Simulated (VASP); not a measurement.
The system is WO3.

```xyz
4
Lattice="3.8062 0.0000 0.0000 0.0000 3.8062 0.0000 0.0000 0.0000 3.8062" Properties=species:S:1:pos:R:3 pbc="T T T"
W     0.0000    0.0000    0.0000
O     0.0000    0.0000    1.9031
O     0.0000    1.9031    0.0000
O     1.9031    0.0000    0.0000
```

The cell comes from a database or a generator and needn't be the stable form of this composition.

| Property | Result |
| --- | --- |
| Program | VASP 6.6.1 |
| Task | relaxation of cell and atoms |
| Functional | LDA |
| Potentials or basis | VASP PAW LDA potentials, release 64 (W_sv, O) |
| Cutoff | 600 eV |
| k mesh | 8 × 8 × 8 |
| Occupations | gaussian, width 0.03 eV |
| Spin | no spin polarisation |

At the start: pressure -3.5 GPa; volume 13.79 Å³/atom.

Question: How do energy, volume and symmetry change on relaxing?

Answer: Over 3 steps the energy falls by 2.2 meV/atom and the volume is 13.59 Å³/atom (-1.4 %); space group Pm-3m (No. 221, to 0.05 Å).

The path:
```
step  energy change (eV)  largest force (eV/Å)  pressure (GPa)  volume (Å³)
   1              0.0000                0.0000           -3.54        55.14
   2              0.0321                0.0000            8.32        52.74
   3             -0.0087                0.0000           -0.04        54.37
```

Final structure:
```yaml
crystal:
  lattice:
    - [3.78838, 0.00000, 0.00000]
    - [0.00000, 3.78838, 0.00000]
    - [0.00000, 0.00000, 3.78838]
  atoms:
    - { symbol: W, position: [0.00000, 0.00000, 0.00000] }
    - { symbol: O, position: [0.00000, 0.00000, 0.50000] }
    - { symbol: O, position: [0.00000, 0.50000, 0.00000] }
    - { symbol: O, position: [0.50000, 0.00000, 0.00000] }
```

The LDA cell relaxation behind this (4 atoms in its input) took 39 s of wall time on one MPI rank of Intel Xeon 6975P-C (Granite Rapids). Launch command: `mpirun -np 1 vasp_std > vasp.out`. The host was shared, so the time is rough.
